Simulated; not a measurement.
# MoSe2: response to strain

MoSe2 is deformed so: zz strain of -1 %. What stress and forces result, by LAPW, PAW and all-electron datasets made for the crystal?

Program: an electronic-structure code. Level of theory: DFT PBE, scalar-relativistic. These are calculated values, not measurements.

### 1 The structure to begin with

It takes space group R3m (No. 160, trigonal). The conventional cell has a = 3.292 Å, b = 3.292 Å, c = 19.392 Å, α = 90.00°, β = 90.00°, γ = 120.00°. Mo (site symmetry 3m) has 6 Se at 2.49 Å as nearest neighbours. Around Se (site symmetry 3m) lie 3 Mo at 2.49 Å.

Structure file:

```
Mo Se
1.0
     1.64600    0.95032    6.46400
    -1.64600    0.95032    6.46400
     0.00000   -1.90064    6.46400
Mo Se
1 2
Direct
  0.66670 0.66670 0.66670
  0.25037 0.25037 0.25037
  0.41670 0.41670 0.41670
```

Atoms are numbered in the order of the input: Mo1, Se2, Se3.

### 2 After the deformation

Space group R3m before, R3m after.

### 3 All-electron LAPW

Input file input.yaml:

```yaml
crystal:
  lattice:
    - [1.6460009463, 0.9503190894, 6.39936]
    - [-1.6460009463, 0.9503190894, 6.39936]
    - [0.0, -1.9006381789, 6.39936]
  atoms:
    - { symbol: Mo, position: [0.6667, 0.6667, 0.6667] }
    - { symbol: Se, position: [0.2503666667, 0.2503666667, 0.2503666667] }
    - { symbol: Se, position: [0.4167, 0.4167, 0.4167] }
kpoints:
  mp_grid: { grid: [13, 13, 13] }
  band_path:
    path:
      - [0.0, 0.0, 0.0]
      - [-0.5, -0.5, -0.5]
      - [-0.5, -0.1813686038, -0.8186313962]
      - [-0.1813686038, 0.1813686038, -0.5]
      - [0.0, 0.0, -0.5]
      - [0.0, 0.0, 0.0]
      - [0.0, 0.3406843019, -0.3406843019]
      - [-0.3406843019, 0.0, -0.6593156981]
      - [-0.5, 0.0, -0.5]
    npoints: 5
scf:
  occupations: { method: fermi_dirac, width: 0.08 }
hamiltonian:
  xc: pbe
  pseudopotentials: { kind: all_electron, lapw: { basis_error: 0.001 } }
output:
  forces: true
  stress: true
  eigenvalues: true
```

The run is started by

```sh
> dft run input.yaml --threads 1 --pin off --max-ram 4096MiB --backend cpu --events-out ev --progress --plain --runs-dir out
```

Standard output, shortened:

```text
LAPW: plane waves up to 8.852 Å⁻¹, error target 1.0e-3 eV per atom; small_component_spin mean_spin; Se in spheres of 1.225 Å, 24 of its electrons in bands, Dirac shells []; Mo in spheres of 1.255 Å, 32 of its electrons in bands, Dirac shells []
[...]
Pseudopotentials: kind: all_electron
Pseudopotential: Mo, LAPW, valence charge 32, Koelling and Harmon's equation, gaussian nucleus
Pseudopotential: Se, LAPW, valence charge 24, Koelling and Harmon's equation, gaussian nucleus
Functional definition: PBE
[...]
Crystal: 3 atoms, lattice volume = 60.060 Å³
Basis set: ecut = 298.563007445836 eV, 721 PW (Γ), FFT grids on a1−a3, a2−a3, a3, exchange–correlation at level 2
Bands: 48, of which v1, the nominal top of the filled ones, is band 40 counted from 1 (39 counted from 0)
Symmetry: 6 space group operations
Space group: R3m (ITA 160), of the structure as read, at distance tolerance 3.9e-5 Å
k-points: 231 of 2197 (time reversal used)
[...]
SCF iter   1: F=—  HF=-242431.933753 eV  |F-HF|=—  |Δ(HF+E_count)|=         —  Δρ=5.15e-2  dr2=2.06e0  ethr=2.58e-3  ⟨swp⟩=2.0  Hψ=69034  notcnv=0
[...]
the basis was enlarged: its passes take 273.3 KiB over the memory plan, 1 of 1 planned eigensolver slots
[...]
SCF iter  11: F=-242431.068238 eV  HF=-242431.068238 eV  |F-HF|=1.35e-8  |Δ(HF+E_count)|=   2.31e-8  Δρ=3.65e-6  dr2=1.14e-8  ethr=1.23e-10  ⟨swp⟩=3.0  Hψ=34042  notcnv=0
[...]
NSCF: frozen V_eff on 41 k-points
SCF converged after 11 iterations
Free energy (F): -242431.068238 eV
[...]
E sigma→0 (E₀):  -242431.068147 eV
Entropy (-TS):   -0.000183 eV (-0.061 meV/atom)
Fermi energy:    14.162258 eV
[...]
--- Forces (eV/Å), atoms counted from 1 ---
  atom   1  Mo     0.00000000    -0.00000000     0.11336163
  atom   2  Se     0.00000000     0.00000000    -1.42626125
  atom   3  Se     0.00000000    -0.00000000     1.31291764
[...]
--- Stress (GPa, compression-positive) ---
        7.105666       0.000000       0.000000
        0.000000       7.105666      -0.000000
        0.000000      -0.000000      13.919059
  P = ⅓ Tr σ = 9.3768 GPa (93.768 kbar)
--- Band table (eV; the first three rows and the last of 231) ---
[...]
```

It took 5.8 min on 1 thread of Arm Neoverse V2, shared host; peak memory 1.2 GiB.

Result: pressure 9.38 GPa; gap 0.75 eV, indirect from T to S0–S2; largest force 1.426 eV/Å.

### 4 PAW on the default files

Input file input.yaml:

```yaml
crystal:
  lattice:
    - [1.6460009463, 0.9503190894, 6.39936]
    - [-1.6460009463, 0.9503190894, 6.39936]
    - [0.0, -1.9006381789, 6.39936]
  atoms:
    - { symbol: Mo, position: [0.6667, 0.6667, 0.6667] }
    - { symbol: Se, position: [0.2503666667, 0.2503666667, 0.2503666667] }
    - { symbol: Se, position: [0.4167, 0.4167, 0.4167] }
kpoints:
  mp_grid: { grid: [13, 13, 13] }
scf:
  occupations: { method: fermi_dirac, width: 0.08 }
hamiltonian:
  xc: pbe
  pseudopotentials: { kind: paw }
output:
  forces: true
  stress: true
  eigenvalues: true
  efg: { contact_densities: true }
```

The run is started by

```sh
> dft run input.yaml --threads 1 --pin off --max-ram 4096MiB --backend cpu --events-out ev --progress --plain --runs-dir out
```

Standard output, shortened:

```text
[...]
Mo: output.efg is read without spin–orbit coupling, which moves field gradients at and beside such atoms by some per cent and up to a factor of two; PAW files take it under magnetization.noncollinear and magnetization.spin_orbit
[...]
Pseudopotentials: kind: paw
Pseudopotential: Mo, paw, valence charge 14, recommended cutoff 420 eV (normal)
Pseudopotential: Se, paw, valence charge 16, recommended cutoff 420 eV (normal)
[... 1 set-up line as earlier in the session ...]
[...]
Crystal: 3 atoms, lattice volume = 60.060 Å³
Basis set: ecut = 420 eV, 1185 PW (Γ), FFT grids on a1−a3, a2−a3, a3, exchange–correlation on 48×48×90 points (8 copies of the dense FFT grid, shifted against one another)
Bands: 28, of which v1, the nominal top of the filled ones, is band 23 counted from 1 (22 counted from 0)
[... 1 set-up line as earlier in the session ...]
[...]
  atom   1  Mo     0.00000000    -0.00000000     0.11320059
  atom   2  Se     0.00000000     0.00000000    -1.42653299
  atom   3  Se     0.00000000    -0.00000000     1.31326159
[...]
--- Stress (GPa, compression-positive) ---
        7.097702       0.000000       0.000000
        0.000000       7.097702      -0.000000
        0.000000      -0.000000      13.917565
  P = ⅓ Tr σ = 9.3710 GPa (93.710 kbar)
--- PAW observables at the nuclei: V_zz in 10²¹ V/m², potentials from the cell's mean, atoms counted from 1 ---
  atom   1  Mo V_zz =    -8.580004   η = 0.0000   by run symmetry: allowed
            electrostatic potential = -6352.970491 V   contact ρ = 595250.994205 e/Å³
  atom   2  Se V_zz =   -11.679284   η = 0.0000   by run symmetry: allowed
            electrostatic potential = -4714.319647 V   contact ρ = 262886.818824 e/Å³
  atom   3  Se V_zz =   -11.863837   η = 0.0000   by run symmetry: allowed
            electrostatic potential = -4714.317433 V   contact ρ = 262886.890511 e/Å³
--- Band table (eV; the first three rows and the last of 231) ---
[...]
```

Wall time 26 s (1 thread of Arm Neoverse V2, shared host); peak memory 0.57 GiB.

In short: pressure 9.37 GPa; gap on the k mesh 0.81 eV (an odd mesh misses the zone boundary); largest force 1.427 eV/Å; Vzz Mo1 -8.58 (η = 0.00), Se2 -11.68 (η = 0.00), Se3 -11.86 (η = 0.00) (10²¹ V/m²).

### 5 All-electron PAW on datasets made for the crystal

input.yaml: that of step 4 with these lines changed.

```diff
@@ -15,3 +15,3 @@
   xc: pbe
-  pseudopotentials: { kind: paw }
+  pseudopotentials: { kind: all_electron, datasets: crystal }
 output:
```

The run is started by

```sh
> dft run input.yaml --threads 1 --pin off --max-ram 4096MiB --backend cpu --events-out ev --progress --plain --runs-dir out
```

Standard output, shortened:

```text
[...]
band count auto-derived: 15 (N_el = 18.0; filled up to band 9; 13 by the electrons, moments and atoms)
Mo: output.efg is read without spin–orbit coupling, which moves field gradients at and beside such atoms by some per cent and up to a factor of two; PAW files take it under magnetization.noncollinear and magnetization.spin_orbit
[...]
[... 1 set-up line as earlier in the session ...]
Pseudopotential: Mo, paw, valence charge 14, recommended cutoff 300 eV (normal), Koelling and Harmon's equation, gaussian nucleus
Pseudopotential: Se, paw, valence charge 16, recommended cutoff 300 eV (normal), Koelling and Harmon's equation, gaussian nucleus
[... 1 set-up line as earlier in the session ...]
[...]
Crystal: 3 atoms, lattice volume = 60.060 Å³
Basis set: ecut = 300 eV, 733 PW (Γ), FFT grids on a1−a3, a2−a3, a3, exchange–correlation on 40×40×80 points (8 copies of the dense FFT grid, shifted against one another)
[...]
        7.104100       0.000000       0.000000
        0.000000       7.104100      -0.000000
        0.000000      -0.000000      13.918403
  P = ⅓ Tr σ = 9.3755 GPa (93.755 kbar)
  It holds what live shells' own plane waves past their cutoff add
--- PAW observables at the nuclei: V_zz in 10²¹ V/m², potentials from the cell's mean, atoms counted from 1 ---
  atom   1  Mo V_zz =    -8.586861   η = 0.0000   by run symmetry: allowed
            electrostatic potential = -6353.052162 V   contact ρ = 595305.110041 e/Å³
  atom   2  Se V_zz =   -11.843047   η = 0.0000   by run symmetry: allowed
            electrostatic potential = -4714.264088 V   contact ρ = 262957.252857 e/Å³
  atom   3  Se V_zz =   -12.030494   η = 0.0000   by run symmetry: allowed
            electrostatic potential = -4714.264318 V   contact ρ = 262957.326710 e/Å³
--- Band table (eV; the first three rows and the last of 231) ---
  k-point 0: bands = ["-1.3506", "0.1893", "7.0677", "10.7649", "10.7649", "11.8433", "11.8433", "12.7303", "12.9832", "16.1436", "16.1436", "16.6601", "16.6601"]
[...]
```

It took 58 s on 1 thread of Arm Neoverse V2, shared host; peak memory 1.3 GiB.

Read from it: pressure 9.38 GPa; gap on the k mesh 0.82 eV (an odd mesh misses the zone boundary); largest force 1.427 eV/Å; Vzz Mo1 -8.59 (η = 0.00), Se2 -11.84 (η = 0.00), Se3 -12.03 (η = 0.00) (10²¹ V/m²).

### 6 Stress and forces compared

Stress (GPa, compression positive):

```tsv
method	xx	yy	zz	yz	xz	xy
LAPW	7.11	7.11	13.92	0.00	0.00	0.00
PAW	7.10	7.10	13.92	0.00	0.00	0.00
crystal datasets	7.10	7.10	13.92	0.00	0.00	0.00
```

Forces (eV/Å):

```tsv
atom	LAPW x	LAPW y	LAPW z	PAW x	PAW y	PAW z	crystal datasets x	crystal datasets y	crystal datasets z
Mo1	0.000	0.000	0.113	0.000	0.000	0.113	0.000	0.000	0.113
Se2	0.000	0.000	-1.426	0.000	0.000	-1.427	0.000	0.000	-1.427
Se3	0.000	0.000	1.313	0.000	0.000	1.313	0.000	0.000	1.313
```

```
          method  pressure (GPa)  gap on the k mesh (eV)  largest force (eV/Å)  Vzz Mo1 (10²¹ V/m²)  Vzz Se2 (10²¹ V/m²)  Vzz Se3 (10²¹ V/m²)  SCF cycles, all passes
            LAPW            9.38                    0.82                 1.426                    –                    –                    –                      11
             PAW            9.37                    0.81                 1.427                -8.58               -11.68               -11.86                       7
crystal datasets            9.38                    0.82                 1.427                -8.59               -11.84               -12.03                      12
```

### 7 Summary of results

| quantity | value |
| --- | --- |
| pressure | LAPW 9.38, PAW 9.37, crystal datasets 9.38 GPa |
| largest shear or deviatoric stress (LAPW) | 4.54 GPa |

In words: The largest part of the stress beyond the pressure is 4.54 GPa in size, in the zz component; the atoms are carried along and not relaxed. No run of the undeformed cell stands beside it, so the pressure holds what the given cell had before the change. PAW: stress within 0.01 GPa of LAPW, forces within 1 meV/Å. Crystal datasets: stress within 0.01 GPa of LAPW, forces within 1 meV/Å.
